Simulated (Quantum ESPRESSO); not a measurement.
# GaAs (P6_3mc) in Quantum ESPRESSO: band structure with r2SCAN

Aim: the band structure of GaAs with r2SCAN.

All numbers are computed with Quantum ESPRESSO 7.5; they aren't measurements. Logs are shortened: lines on timing, memory, paths and dates and some standing lists are left out, and cuts for length are marked.

## Step 1: The structure

The structure is hexagonal, space group P6_3mc (No. 186). Conventional cell: a = 3.994 Å, b = 3.994 Å, c = 6.586 Å, α = 90.00°, β = 90.00°, γ = 120.00°. Around As (site symmetry 3m) lie 4 Ga at 2.45 to 2.46 Å. Ga (site symmetry 3m) is surrounded by 4 As at 2.45 to 2.46 Å.

Measurements of this composition are mostly on another form, of space group No. 216.

## Step 2: Band structure, r2SCAN

File pw.in:

```
&CONTROL
  calculation = 'scf'
  prefix = 'pwscf'
  outdir = './tmp'
  pseudo_dir = './pseudo'
  tprnfor = .true.
  tstress = .true.
  disk_io = 'low'
/
&SYSTEM
  ibrav = 0
  celldm(1) = 8
  nat = 4
  ntyp = 2
  ecutwfc = 88
  nbnd = 26
  input_dft = 'r2scan'
  occupations = 'smearing'
  smearing = 'fd'
  degauss = 0.00367493
  nosym = .true.
/
&ELECTRONS
  conv_thr = 1d-08
  electron_maxstep = 120
  mixing_beta = 0.5
/
ATOMIC_SPECIES
As    74.9216 As_ONCV_PBE-1.2.upf
Ga    69.7230 Ga_ONCV_PBE-1.2.upf
CELL_PARAMETERS alat
  0.9433490239464   0.0000000000000   0.0000000000000
 -0.4716745119732   0.8169642193676   0.0000000000000
  0.0000000000000   0.0000000000000   1.5557428244976
ATOMIC_POSITIONS crystal
As     0.6666666667    0.3333333333    0.8740159000
As     0.3333333333    0.6666666667    0.3740159000
Ga     0.6666666667    0.3333333333    0.4999841000
Ga     0.3333333333    0.6666666667    0.9999841000
K_POINTS automatic
6 6 3 0 0 0
```

File bands.in:

```
&CONTROL
  calculation = 'bands'
  prefix = 'pwscf'
  outdir = './tmp'
  pseudo_dir = './pseudo'
  disk_io = 'low'
  verbosity = 'high'
/
&SYSTEM
  ibrav = 0
  celldm(1) = 8
  nat = 4
  ntyp = 2
  ecutwfc = 88
  nbnd = 26
  input_dft = 'r2scan'
  occupations = 'smearing'
  smearing = 'fd'
  degauss = 0.00367493
  nosym = .true.
/
&ELECTRONS
  conv_thr = 1d-08
  electron_maxstep = 120
  mixing_beta = 0.5
  diago_full_acc = .true.
  startingwfc = 'random'
/
ATOMIC_SPECIES
As    74.9216 As_ONCV_PBE-1.2.upf
Ga    69.7230 Ga_ONCV_PBE-1.2.upf
CELL_PARAMETERS alat
  0.9433490239464   0.0000000000000   0.0000000000000
 -0.4716745119732   0.8169642193676   0.0000000000000
  0.0000000000000   0.0000000000000   1.5557428244976
ATOMIC_POSITIONS crystal
As     0.6666666667    0.3333333333    0.8740159000
As     0.3333333333    0.6666666667    0.3740159000
Ga     0.6666666667    0.3333333333    0.4999841000
Ga     0.3333333333    0.6666666667    0.9999841000
K_POINTS crystal
60
 0.0000000000  0.0000000000  0.0000000000 1
 0.0625000000  0.0000000000  0.0000000000 1
 0.1250000000  0.0000000000  0.0000000000 1
 0.1875000000  0.0000000000  0.0000000000 1
 0.2500000000  0.0000000000  0.0000000000 1
 0.3125000000  0.0000000000  0.0000000000 1
 0.3750000000  0.0000000000  0.0000000000 1
 0.4375000000  0.0000000000  0.0000000000 1
 0.5000000000  0.0000000000  0.0000000000 1
 0.4583333333  0.0833333333  0.0000000000 1
 0.4166666667  0.1666666667  0.0000000000 1
 0.3750000000  0.2500000000  0.0000000000 1
 0.3333333333  0.3333333333  0.0000000000 1
 0.2962962963  0.2962962963  0.0000000000 1
 0.2592592593  0.2592592593  0.0000000000 1
 0.2222222222  0.2222222222  0.0000000000 1
 0.1851851852  0.1851851852  0.0000000000 1
 0.1481481481  0.1481481481  0.0000000000 1
 0.1111111111  0.1111111111  0.0000000000 1
 0.0740740741  0.0740740741  0.0000000000 1
 0.0370370370  0.0370370370  0.0000000000 1
 0.0000000000  0.0000000000  0.0000000000 1
 0.0000000000  0.0000000000  0.1250000000 1
 0.0000000000  0.0000000000  0.2500000000 1
 0.0000000000  0.0000000000  0.3750000000 1
 0.0000000000  0.0000000000  0.5000000000 1
 0.0625000000  0.0000000000  0.5000000000 1
 0.1250000000  0.0000000000  0.5000000000 1
 0.1875000000  0.0000000000  0.5000000000 1
 0.2500000000  0.0000000000  0.5000000000 1
 0.3125000000  0.0000000000  0.5000000000 1
 0.3750000000  0.0000000000  0.5000000000 1
 0.4375000000  0.0000000000  0.5000000000 1
 0.5000000000  0.0000000000  0.5000000000 1
 0.4666666667  0.0666666667  0.5000000000 1
 0.4333333333  0.1333333333  0.5000000000 1
 0.4000000000  0.2000000000  0.5000000000 1
 0.3666666667  0.2666666667  0.5000000000 1
 0.3333333333  0.3333333333  0.5000000000 1
 0.3030303030  0.3030303030  0.5000000000 1
 0.2727272727  0.2727272727  0.5000000000 1
 0.2424242424  0.2424242424  0.5000000000 1
 0.2121212121  0.2121212121  0.5000000000 1
 0.1818181818  0.1818181818  0.5000000000 1
 0.1515151515  0.1515151515  0.5000000000 1
 0.1212121212  0.1212121212  0.5000000000 1
 0.0909090909  0.0909090909  0.5000000000 1
 0.0606060606  0.0606060606  0.5000000000 1
 0.0303030303  0.0303030303  0.5000000000 1
 0.0000000000  0.0000000000  0.5000000000 1
 0.5000000000  0.0000000000  0.5000000000 1
 0.5000000000  0.0000000000  0.3750000000 1
 0.5000000000  0.0000000000  0.2500000000 1
 0.5000000000  0.0000000000  0.1250000000 1
 0.5000000000  0.0000000000  0.0000000000 1
 0.3333333333  0.3333333333  0.0000000000 1
 0.3333333333  0.3333333333  0.1250000000 1
 0.3333333333  0.3333333333  0.2500000000 1
 0.3333333333  0.3333333333  0.3750000000 1
 0.3333333333  0.3333333333  0.5000000000 1
```

Potentials or basis: SG15 PBE 1.2.

The run is started by

```sh
> OMP_NUM_THREADS=1 mpirun -n 2 pw.x -nk 2 -in pw.in > pw.out
> OMP_NUM_THREADS=1 mpirun -n 2 pw.x -nk 2 -in bands.in > bands.out
```

pw.out:

```text
This program is part of the open-source Quantum ESPRESSO suite
     for quantum simulation of materials; please cite
         "P. Giannozzi et al., J. Phys.:Condens. Matter 21 395502 (2009);
         "P. Giannozzi et al., J. Phys.:Condens. Matter 29 465901 (2017);
         "P. Giannozzi et al., J. Chem. Phys. 152 154105 (2020);
     in publications or presentations arising from this work. More details at

     IMPORTANT: XC functional enforced from input :
     Exchange-correlation= R2SCAN
                           (   0   0   0   0   0 497 498)
     Any further DFT definition will be discarded
     Please, verify this is what you really want

     K-points division:     npool     =       2
     Subspace diagonalization in iterative solution of the eigenvalue problem:
     a serial algorithm will be used

     G-vector sticks info
     --------------------
     sticks:   dense  smooth     PW     G-vecs:    dense   smooth      PW
     Sum        1381    1381    421                68535    68535   11093

     Using Slab Decomposition

     bravais-lattice index     =            0
     lattice parameter (alat)  =       8.0000  a.u.
     unit-cell volume          =     613.8796 (a.u.)^3
     number of atoms/cell      =            4
     number of atomic types    =            2
     number of electrons       =        36.00
     number of Kohn-Sham states=           26
     kinetic-energy cutoff     =      88.0000  Ry
     charge density cutoff     =     352.0000  Ry
     scf convergence threshold =      1.0E-08
     mixing beta               =       0.5000
     number of iterations used =            8  plain     mixing
     Exchange-correlation= R2SCAN
                           (   0   0   0   0   0 497 498)

     celldm(1)=   8.000000  celldm(2)=   0.000000  celldm(3)=   0.000000
     celldm(4)=   0.000000  celldm(5)=   0.000000  celldm(6)=   0.000000

     crystal axes: (cart. coord. in units of alat)
               a(1) = (   0.943349   0.000000   0.000000 )
               a(2) = (  -0.471675   0.816964   0.000000 )
               a(3) = (   0.000000   0.000000   1.555743 )

     reciprocal axes: (cart. coord. in units 2 pi/alat)
               b(1) = (  1.060053  0.612022 -0.000000 )
               b(2) = (  0.000000  1.224044  0.000000 )
               b(3) = (  0.000000 -0.000000  0.642780 )

     PseudoPot. # 1 for As read from file:
     As_ONCV_PBE-1.2.upf
     Pseudo is Norm-conserving, Zval =  5.0
     Generated using ONCVPSP code by D. R. Hamann
     Using radial grid of  602 points,  6 beta functions with:
                l(1) =   0
                l(2) =   0
                l(3) =   1
                l(4) =   1
                l(5) =   2
                l(6) =   2

     PseudoPot. # 2 for Ga read from file:
     Ga_ONCV_PBE-1.2.upf
     Pseudo is Norm-conserving, Zval = 13.0
     Generated using ONCVPSP code by D. R. Hamann
     Using radial grid of  602 points,  6 beta functions with:
                l(1) =   0
                l(2) =   0
                l(3) =   1
                l(4) =   1
                l(5) =   2
                l(6) =   2

     atomic species   valence    mass     pseudopotential
     As                5.00    74.92160     As( 1.00)
     Ga               13.00    69.72300     Ga( 1.00)

     No symmetry found

   Cartesian axes

     site n.     atom                  positions (alat units)
         1        As     tau(   1) = (   0.4716745   0.2723214   1.3597440  )
         2        As     tau(   2) = (  -0.0000000   0.5446428   0.5818726  )
         3        Ga     tau(   3) = (   0.4716745   0.2723214   0.7778467  )
         4        Ga     tau(   4) = (  -0.0000000   0.5446428   1.5557181  )

     number of k points=    56  Fermi-Dirac smearing, width (Ry)=  0.0037
                       cart. coord. in units 2pi/alat
        k(    1) = (   0.0000000   0.0000000   0.0000000), wk =   0.0185185
        k(    2) = (   0.0000000   0.0000000   0.2142599), wk =   0.0370370
        k(    3) = (   0.0000000   0.2040073   0.0000000), wk =   0.0370370
        k(    4) = (   0.0000000   0.2040073   0.2142599), wk =   0.0370370
        k(    5) = (   0.0000000   0.2040073  -0.2142599), wk =   0.0370370
        k(    6) = (   0.0000000   0.4080146   0.0000000), wk =   0.0370370
[... 48 lines left out ...]
        k(   55) = (  -0.5300265  -0.9180329   0.0000000), wk =   0.0185185
        k(   56) = (  -0.5300265  -0.9180329   0.2142599), wk =   0.0370370

     Dense  grid:    68535 G-vectors     FFT dimensions: (  45,  45,  75)

     WARNING: libxc functional with ID  497 depends
      on external parameters: check the user_guide of
      QE if you need to modify them or to check their
      default values.

     WARNING: libxc functional with ID  498 depends
      on external parameters: check the user_guide of
      QE if you need to modify them or to check their
      default values.

     Initial potential from superposition of free atoms

     starting charge      35.7844, renormalised to      36.0000
     Starting wfcs are random

     Self-consistent Calculation

     iteration #  1     ecut=    88.00 Ry     beta= 0.50
     Davidson diagonalization with overlap
     ethr =  1.00E-02,  avg # of iterations = 13.0

     total energy              =    -285.36055902 Ry
     estimated scf accuracy    <     344.90700799 Ry

     iteration #  2     ecut=    88.00 Ry     beta= 0.50
     Davidson diagonalization with overlap
     ethr =  1.00E-02,  avg # of iterations =  1.0

     negative rho (up,down):  7.442E-07 0.000E+00

     total energy              =    -285.65826192 Ry
     estimated scf accuracy    <     115.69142251 Ry

     iteration #  3     ecut=    88.00 Ry     beta= 0.50
     Davidson diagonalization with overlap
     ethr =  1.00E-02,  avg # of iterations =  1.0

     total energy              =    -285.67822834 Ry
     estimated scf accuracy    <       3.29921920 Ry

     iteration #  4     ecut=    88.00 Ry     beta= 0.50
     Davidson diagonalization with overlap
     ethr =  9.16E-03,  avg # of iterations =  1.0

     total energy              =    -285.67976134 Ry
     estimated scf accuracy    <       0.01935728 Ry

     iteration #  5     ecut=    88.00 Ry     beta= 0.50
     Davidson diagonalization with overlap
     ethr =  5.38E-05,  avg # of iterations =  3.2
[... 36 lines left out ...]
     total energy              =    -285.67987558 Ry
     estimated scf accuracy    <       0.00000003 Ry

     iteration # 11     ecut=    88.00 Ry     beta= 0.50
     Davidson diagonalization with overlap
     ethr =  8.96E-11,  avg # of iterations =  1.0

     total energy              =    -285.67987558 Ry
     estimated scf accuracy    <       0.00000001 Ry

     iteration # 12     ecut=    88.00 Ry     beta= 0.50
     Davidson diagonalization with overlap
     ethr =  3.06E-11,  avg # of iterations =  1.0

     End of self-consistent calculation

          k = 0.0000 0.0000 0.0000 (  8521 PWs)   bands (ev):

    -7.8247  -7.6996  -7.6941  -7.6941  -7.6788  -7.6788  -7.6086  -7.6086
    -7.5939  -7.5938  -6.3976  -4.5451   0.0023   5.7099   5.7099   6.8509
     7.0451   7.0451   7.5884   7.8593  10.6706  10.6706  11.0480  12.7036
    12.7036  14.6938

          k = 0.0000 0.0000 0.2143 (  8587 PWs)   bands (ev):

    -7.7994  -7.7389  -7.6909  -7.6909  -7.6832  -7.6832  -7.6044  -7.6044
    -7.5970  -7.5970  -6.0527  -5.1837   1.2956   4.0383   5.9796   5.9796
     6.6286   6.6286   8.2065   8.9424  11.1108  11.1108  11.7463  12.0651
    12.0651  14.7381

          k = 0.0000 0.2040 0.0000 (  8567 PWs)   bands (ev):

    -7.8334  -7.7355  -7.6924  -7.6871  -7.6699  -7.6697  -7.6120  -7.6080
    -7.5988  -7.5920  -6.0821  -4.3179   0.1137   3.8829   4.6231   5.1932
     6.4409   6.6543   8.9501   9.2544  10.8914  11.2871  11.4785  13.0431
    13.7955  13.9796
[... 318 lines left out ...]
    -7.8520  -7.8238  -7.6765  -7.6695  -7.6486  -7.6469  -7.6177  -7.6092
    -7.6013  -7.5896  -4.6348  -3.6925  -0.0747   1.1750   2.7673   3.3845
     4.6907   4.8584  10.0536  10.3834  10.7828  12.5473  12.8349  13.9598
    14.8717  15.3881

          k =-0.5300-0.1020 0.2143 (  8562 PWs)   bands (ev):

    -7.8427  -7.8284  -7.6687  -7.6671  -7.6569  -7.6530  -7.6139  -7.6088
    -7.5991  -7.5940  -4.4246  -3.9527  -0.0199   0.5787   3.3697   4.1473
     4.2864   5.2763   9.0559  10.1215  11.1101  11.6433  12.0999  14.0862
    14.7204  15.4154

          k =-0.5300-0.1020-0.2143 (  8562 PWs)   bands (ev):

    -7.8428  -7.8284  -7.6688  -7.6670  -7.6569  -7.6530  -7.6139  -7.6090
    -7.5989  -7.5940  -4.4246  -3.9527  -0.0199   0.5787   3.3697   4.1473
     4.2864   5.2763   9.0558  10.1216  11.1101  11.6433  12.0999  14.0861
    14.7204  15.4155

          k =-0.5300 0.1020 0.0000 (  8556 PWs)   bands (ev):

    -7.8520  -7.8238  -7.6765  -7.6695  -7.6486  -7.6469  -7.6177  -7.6092
    -7.6013  -7.5896  -4.6348  -3.6925  -0.0747   1.1750   2.7673   3.3845
     4.6907   4.8584  10.0536  10.3834  10.7828  12.5473  12.8349  13.9598
    14.8717  15.3881

          k =-0.5300 0.1020 0.2143 (  8562 PWs)   bands (ev):

    -7.8428  -7.8284  -7.6688  -7.6670  -7.6569  -7.6530  -7.6139  -7.6090
    -7.5989  -7.5940  -4.4246  -3.9527  -0.0199   0.5787   3.3697   4.1473
     4.2864   5.2763   9.0558  10.1216  11.1101  11.6433  12.0999  14.0861
    14.7204  15.4155

          k =-0.5300 0.1020-0.2143 (  8562 PWs)   bands (ev):

    -7.8427  -7.8284  -7.6687  -7.6671  -7.6569  -7.6530  -7.6139  -7.6088
    -7.5991  -7.5940  -4.4246  -3.9527  -0.0199   0.5787   3.3697   4.1473
     4.2864   5.2763   9.0559  10.1215  11.1101  11.6433  12.0999  14.0862
    14.7204  15.4154

          k =-0.5300-0.9180 0.0000 (  8568 PWs)   bands (ev):

    -7.8563  -7.8265  -7.6751  -7.6722  -7.6450  -7.6425  -7.6240  -7.6106
    -7.5975  -7.5852  -4.5708  -3.7451  -0.1960   0.8834   2.7442   4.1632
     4.5242   5.7334   8.5217   9.4999  11.1124  11.8610  12.8320  13.4214
    15.5908  16.5403

          k =-0.5300-0.9180 0.2143 (  8552 PWs)   bands (ev):

    -7.8468  -7.8318  -7.6712  -7.6647  -7.6560  -7.6509  -7.6172  -7.6092
    -7.5954  -7.5893  -4.3769  -3.9586  -0.2194   0.3093   3.8269   4.4707
     5.0993   5.2285   8.2521   8.7037  10.6452  10.7862  13.0268  14.1024
    15.6307  16.9177

     the Fermi energy is     7.3344 ev

!    total energy              =    -285.67987558 Ry
     estimated scf accuracy    <          2.5E-10 Ry
     smearing contrib. (-TS)   =      -0.00000546 Ry
     internal energy E=F+TS    =    -285.67987012 Ry

     The total energy is F=E-TS. E is the sum of the following terms:
     one-electron contribution =    -166.08108732 Ry
     hartree contribution      =     105.87197705 Ry
     xc contribution           =     -40.04655116 Ry
     ewald contribution        =    -185.42420869 Ry

     convergence has been achieved in  12 iterations

     Forces acting on atoms (cartesian axes, Ry/au):

     atom    1 type  1   force =     0.00000004   -0.00000004   -0.00048247
     atom    2 type  1   force =     0.00000006   -0.00000006   -0.00047524
     atom    3 type  2   force =     0.00000004   -0.00000007    0.00054779
     atom    4 type  2   force =    -0.00000013    0.00000016    0.00040993

     Total force =     0.000963     Total SCF correction =     0.000026

     Computing stress (Cartesian axis) and pressure

          total   stress  (Ry/bohr**3)                   (kbar)     P=       -1.03
  -0.00000139  -0.00000000   0.00000000           -0.21       -0.00        0.00
  -0.00000000  -0.00000139   0.00000000           -0.00       -0.20        0.00
   0.00000000   0.00000000  -0.00001819            0.00        0.00       -2.68

=------------------------------------------------------------------------------=
   JOB DONE.
=------------------------------------------------------------------------------=
```

It took 11 min on 2 MPI ranks of Arm Neoverse V2, shared host; peak memory 0.48 GiB.

Results:

```
Free energy             : -3886.8727 eV
Pressure                : -0.1 GPa
Largest force           : 0.014 eV/Å
Band gap on the k mesh  : 0.54 eV, direct
Band gap along the path : 0.54 eV, direct
```

Forces in eV/Å, atoms in the order of the input:
```
As   0.000  0.000 -0.012
As   0.000  0.000 -0.012
Ga   0.000  0.000  0.014
Ga   0.000  0.000  0.011
```

Stress tensor (GPa, compression positive):
```
-0.02  0.00  0.00
 0.00 -0.02  0.00
 0.00  0.00 -0.27
```

Levels at the corners of the path, in eV from the valence-band top:
| point | band 16 | band 17 | band 18 | band 19 | band 20 | band 21 |
| --- | --- | --- | --- | --- | --- | --- |
| Γ | -0.19 | 0.00 | 0.00 | 0.54 | 0.81 | 3.63 |
| M | -2.88 | -2.52 | -1.31 | 1.48 | 2.45 | 4.07 |
| K | -3.21 | -3.21 | -2.96 | 2.43 | 4.95 | 4.95 |
| Γ | -0.19 | 0.00 | 0.00 | 0.54 | 0.81 | 3.63 |
| A | -0.76 | -0.76 | -0.76 | 1.55 | 1.55 | 4.51 |
| L | -2.34 | -2.23 | -2.23 | 1.40 | 1.40 | 3.18 |
| H | -4.02 | -1.87 | -1.87 | 2.22 | 2.22 | 5.04 |
| A | -0.76 | -0.76 | -0.76 | 1.55 | 1.55 | 4.51 |
| L | -2.34 | -2.23 | -2.23 | 1.40 | 1.40 | 3.18 |
| M | -2.88 | -2.52 | -1.31 | 1.48 | 2.45 | 4.07 |
| K | -3.21 | -3.21 | -2.96 | 2.43 | 4.95 | 4.95 |
| H | -4.02 | -1.87 | -1.87 | 2.22 | 2.22 | 5.04 |

Caveat: the potentials were made for another functional, which shifts forces and pressure. r2SCAN opens gaps a little over a GGA but as a rule still falls short of measured ones.
